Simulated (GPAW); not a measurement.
# MgTe (P6_3/mmc) in GPAW: reference runs

Aim: a first look at MgTe with PBE, on the cell as given.

Program: GPAW 26.7.0. These are calculated values, not measurements. Logs are shortened: lines on timing, memory, paths and dates and some standing lists are left out, and cuts for length are marked. The log counts tension as positive stress, the text compression.

## (1) The crystal as given

It takes space group P6_3/mmc (No. 194, hexagonal). Conventional cell: a = 4.214 Å, b = 4.214 Å, c = 6.862 Å, α = 90.00°, β = 90.00°, γ = 120.00°. Around Te (site symmetry -6m2) lie 6 Mg at 2.98 Å. Around Mg (site symmetry -3m) lie 6 Te at 2.98 Å.

The cell comes from a database or a generator and needn't be the stable form of this composition.

## (2) Single point, PBE

run.py reads:

```python
from ase import Atoms
from ase.dft.bandgap import bandgap
from ase.io import write
from ase.units import Bohr, GPa
from gpaw import GPAW, PW
from gpaw.elf import elf_from_dft_calculation

atoms = Atoms(['Te', 'Te', 'Mg', 'Mg'],
              cell=[[4.2142942202, 0.0, 0.0],
                    [-2.1071471101, 3.6496858537, 0.0],
                    [0.0, 0.0, 6.86211178]],
              scaled_positions=[[0.6666666667, 0.3333333333, 0.75],
                                [0.3333333333, 0.6666666667, 0.25],
                                [0.0, 0.0, 0.0],
                                [0.0, 0.0, 0.5]],
              pbc=True)

calc = GPAW(mode=PW(800),
            xc='PBE',
            kpts={'size': (7, 7, 4), 'gamma': True},
            occupations={'name': 'fermi-dirac', 'width': 0.05},
            nbands=28,
            convergence={'density': 1e-05, 'energy': 1e-05},
            maxiter=150,
            txt='gpaw.txt')
atoms.calc = calc
energy = atoms.get_potential_energy()
forces = atoms.get_forces()
stress = atoms.get_stress()
calc.write('gs.gpw')
write('result.traj', atoms)
print(f'Energy: {energy:.6f} eV')
print('Forces (eV/A):')
print(forces.round(4))
print('Stress (GPa):', (stress / GPa).round(3))
print('Fermi level:', round(calc.get_fermi_level(), 4), 'eV')
print(f'Gap: {bandgap(calc)[0]:.4f} eV, direct: {bandgap(calc, direct=True)[0]:.4f} eV')

# fields on the real-space grid
write('density.cube', atoms, data=calc.get_pseudo_density() * Bohr**3)
write('potential.cube', atoms, data=calc.get_electrostatic_potential())
write('elf.cube', atoms, data=elf_from_dft_calculation(calc).data)
```

Potentials or basis: GPAW PAW data sets (gpaw-data 1.2.1), pw.

The run is started by

```
$ OMP_NUM_THREADS=1 python run.py
```

gpaw.txt:

```text
__  _  _
 | _ |_)|_||  |
 |__||  | ||/\| - 26.7.0

Input parameters:
  mode=PW(ecut=800.0),
  convergence={'density': 1e-05, 'energy': 1e-05},
  kpts=MonkhorstPack(size=(7, 7, 4), gamma=True),
  maxiter=150,
  nbands=28,
  occupations=Occupations(name='fermi-dirac', width=0.05),
  xc=XC(name='PBE')

Diagonalizing LCAO Hamiltonian
Converting LCAO to pw mode

             Te

       Mg
         Te

       Mg

Atoms  # Å, Bohr magnetons
|   | symbol |         x |        y |        z |    initial magnetic moments |
|---|--------|-----------|----------|----------|-----------------------------|
| 0 |     Te |  2.107147 | 1.216562 | 5.146584 | ( 0.0000,  0.0000,  0.0000) |
| 1 |     Te | -0.000000 | 2.433124 | 1.715528 | ( 0.0000,  0.0000,  0.0000) |
| 2 |     Mg |  0.000000 | 0.000000 | 0.000000 | ( 0.0000,  0.0000,  0.0000) |
| 3 |     Mg |  0.000000 | 0.000000 | 3.431056 | ( 0.0000,  0.0000,  0.0000) |

Unit cell  # Å
| periodic |         x |        y |        z |  lengths |     angles |
|----------|-----------|----------|----------|----------|------------|
|      yes |  4.214294 | 0.000000 | 0.000000 | 4.214294 |  90.000000 |
|      yes | -2.107147 | 3.649686 | 0.000000 | 4.214294 |  90.000000 |
|      yes |  0.000000 | 0.000000 | 6.862112 | 6.862112 | 120.000000 |

Number of symmetries: 12
Symmetry operations  # r_c * U_cc + t_c -> r_c
|    | kind |            matrix            |
|----|------|------------------------------|
|  0 |  σ   |  1, 1, 0,  0,-1, 0,  0, 0, 1 |
|  1 |  S6  |  1, 1, 0, -1, 0, 0,  0, 0,-1 |
|  2 |  E   |  1, 0, 0,  0, 1, 0,  0, 0, 1 |
|  3 |  C2  |  1, 0, 0, -1,-1, 0,  0, 0,-1 |
|  4 |  C2  |  0, 1, 0,  1, 0, 0,  0, 0,-1 |
|  5 |  C3  |  0, 1, 0, -1,-1, 0,  0, 0, 1 |
|  6 |  S6  |  0,-1, 0,  1, 1, 0,  0, 0,-1 |
|  7 |  σ   |  0,-1, 0, -1, 0, 0,  0, 0, 1 |
|  8 |  σ   | -1, 0, 0,  1, 1, 0,  0, 0, 1 |
|  9 |  i   | -1, 0, 0,  0,-1, 0,  0, 0,-1 |
| 10 |  C3  | -1,-1, 0,  1, 0, 0,  0, 0, 1 |
| 11 |  C2  | -1,-1, 0,  0, 1, 0,  0, 0,-1 |

BZ-sampling:
  Number of BZ points: 196
  Number of IBZ points: 28

  Monkhorst-Pack size: [7, 7, 4]
  Monkhorst-Pack shift: [0.0, 0.0, 0.125]

K-points  # in reciprocal-cell coordinates
|     |                                coordinates |     weight |
|-----|--------------------------------------------|------------|
|   0 | (  0.00000000,   0.00000000,   0.00000000) | 0.00510204 |
|   1 | (  0.00000000,   0.00000000,   0.25000000) | 0.01020408 |
|   2 | (  0.00000000,   0.00000000,   0.50000000) | 0.00510204 |
|   3 | (  0.14285714,   0.00000000,  -0.25000000) | 0.03061224 |
|   4 | (  0.14285714,   0.00000000,   0.00000000) | 0.03061224 |
|   5 | (  0.14285714,   0.00000000,   0.25000000) | 0.03061224 |
|   6 | (  0.14285714,   0.00000000,   0.50000000) | 0.03061224 |
|   7 | (  0.28571429,  -0.14285714,   0.00000000) | 0.03061224 |
|   8 | (  0.28571429,  -0.14285714,   0.25000000) | 0.06122449 |
|   9 | (  0.28571429,  -0.14285714,   0.50000000) | 0.03061224 |
| ... |                                            |            |
|  27 | (  0.42857143,   0.42857143,   0.50000000) | 0.03061224 |

Plane wave coefficients: 5456
Cutoff: 800.0 eV

Spin-components: 1 (collinear spins)
Bands:           28
Projectors:      20
Spin-degeneracy: 2
Datatype:        complex128

Parallelization:
  kpt:    1
  domain: 1
  band:   1

Density:
  Valence electrons: 32.0
  Components: 1
  Grid points: [28 28 45]
  Charge: 0.0  # |e|

Potential:
  Grid points: [28 28 45]

species:
  Te:
    name:    Tellurium
    Z:       52.0
    valence: 6
    core:    46
    charge:  0.0  # [|e|]
    compensation charges:
      type: gauss
      rc: 0.36  # [Å]
      lmax: 2
    cutoffs:
      filter: 2.09  # [Å]
      core: 3.17  # [Å]
    projectors
    | kind |    occ | energy [eV] | rcut [Å] |
    |------|--------|-------------|----------|
    |   5s |  2.000 |     -15.089 |    1.180 |
    |   5p |  4.000 |      -5.955 |    1.196 |
    |    s |        |      12.123 |    1.180 |
    |    p |        |      21.256 |    1.196 |
    |    d |        |       0.000 |    1.238 |

    Using partial waves for Te as LCAO basis

  Mg:
    name:    Magnesium
    Z:       12.0
    valence: 10
    core:    2
    charge:  0.0  # [|e|]
    compensation charges:
      type: gauss
      rc: 0.33  # [Å]
      lmax: 2
    cutoffs:
      filter: 1.86  # [Å]
      core: 0.54  # [Å]
    projectors
    | kind |    occ | energy [eV] | rcut [Å] |
    |------|--------|-------------|----------|
    |   2s |  2.000 |     -79.840 |    1.090 |
    |   3s |  2.000 |      -4.705 |    1.090 |
    |   2p |  6.000 |     -46.613 |    1.085 |
    |   3p |  0.000 |      -1.330 |    1.085 |
    |    d |        |       0.000 |    1.037 |

    Using partial waves for Mg as LCAO basis

Reference energy: -380480.656645  # eV

eigensolver:
  PPCG
  Converge bands: occupied
  niter=2

density mixing:
  MSR1-Mixer
  Pratt-step length: 0.05
  Maximum mixing coefficient: 0.75
  Old densities: 10
  SVD Regularization: 0.005
  Good broyden scale: 1.0
  Trust region scale: 1.0
  Backstep threshold: 4.0
  History deletion threshold: 6.0
  Fourier metric: weight=20.0, sigma=0.015

occupation numbers:
  Fermi-Dirac:
    width: 0.0500  # eV

poisson solver:
  ecut: 6400.0  # eV

xc functional:
  name: PBE with 2 nearest neighbor stencil

convergence criteria:
[... 6 lines left out ...]
|iter     | |      energy | eigst |  dens |
|---------|-|-------------|-------|-------|
|iter:   1| |  -13.241049 | +0.14 |       |
|iter:   2| |  -13.193895 | -1.91 | -1.24 |
|iter:   3| |  -12.974120 | -1.68 | -1.28 |
|iter:   4| |  -12.980690 | -3.05 | -1.86 |
|iter:   5| |  -12.982041 | -3.78 | -2.34 |
|iter:   6| |  -12.982075 | -5.37 | -3.28 |
|iter:   7| |  -12.982077c| -6.39 | -3.84 |
|iter:   8| |  -12.982076c| -7.28 | -4.05 |
|iter:   9| |  -12.982076c| -7.50c| -4.87 |
|iter:  10| |  -12.982076c| -8.59c| -5.64c|

Converged in 10 steps
Energy contributions relative to reference atoms: (reference = -380480.656645)

Energy contributions:
  Kinetic:          18.951204
  Coulomb:         -16.509980
  Zero:              0.340831
  External:          0.000000
  Xc:              -15.764129
  Entropy:          -0.000001
  Spinorbit:         0.000000
  ----------------------------
  Free energy:     -12.982076
  Extrapolated:    -12.982076

dipole moment: (-6.057088, -10.491184, -9.862820)  # |e|*Ang

Fermi level: 5.311
Eigenvalues  # (at kpt = [0.000, 0.000, 0.000])
| band index |      eig [eV] | occ [0-2] |
|------------|---------------|-----------|
|          0 |       -71.402 |     2.000 |
|        ... |               |           |
|          8 |        -6.633 |     2.000 |
|          9 |        -5.506 |     2.000 |
|         10 |        -0.048 |     2.000 |
|         11 |         4.234 |     2.000 |
|         12 |         4.234 |     2.000 |
|         13 |         4.655 |     2.000 |
[... 8 lines left out ...]
|         22 |        11.228 |     0.000 |
|         23 |        11.385 |     0.000 |
|        ... |               |           |
|         27 |        12.699 |     0.000 |

Gap: 1.064 eV
Transition (v -> c):
  (s=0, k=0, n=15, [0.00, 0.00, 0.00]) -> (s=0, k=22, n=16, [0.43, 0.29, 0.00])
Direct/indirect transitions are different
Direct gap: 1.877 eV
Transition at: (s=0, k=0, n=15, [0.00, 0.00, 0.00])

Forces  # eV/Ang
|        x |        y |        z |
|----------|----------|----------|
| -0.00000 |  0.00000 | -0.00001 |  # Te   0
|  0.00000 |  0.00000 |  0.00001 |  # Te   1
| -0.00000 | -0.00000 |  0.00000 |  # Mg   2
|  0.00000 |  0.00000 |  0.00000 |  # Mg   3

Stress tensor  # eV/Ang^3
|         x |         y |         z |
|-----------|-----------|-----------|
| -0.002988 |  0.000000 |  0.000000 |
|  0.000000 | -0.002988 |  0.000000 |
|  0.000000 |  0.000000 | -0.002297 |

# Writing to gs.gpw (mode='')
```

Wall time 64 s (1 thread of Arm Neoverse V2, shared host); peak memory 0.28 GiB.

What came out:

| Property | Result |
| --- | --- |
| Free energy | -12.9821 eV |
| Pressure | 0.4 GPa |
| Band gap on the k mesh | 1.06 eV, indirect (least direct gap 1.88 eV) |

Stress tensor (GPa, compression positive):
```
0.48 0.00 0.00
0.00 0.48 0.00
0.00 0.00 0.37
```

Levels at points of the mesh, in eV from the valence-band top:
```csv
k point,band 13,band 14,band 15,band 16,band 17,band 18,band 19,band 20
"(0.00, 0.00, 0.00)",-0.57,-0.15,-0.15,0.00,1.88,2.98,5.15,5.35
"(0.00, 0.00, 0.50)",-0.35,-0.35,-0.35,-0.35,2.98,2.98,5.02,5.02
```

Caveat: spin-orbit coupling is left out, which moves the levels of the heavy elements; an odd mesh through Γ misses points on the zone boundary, where band edges often lie.
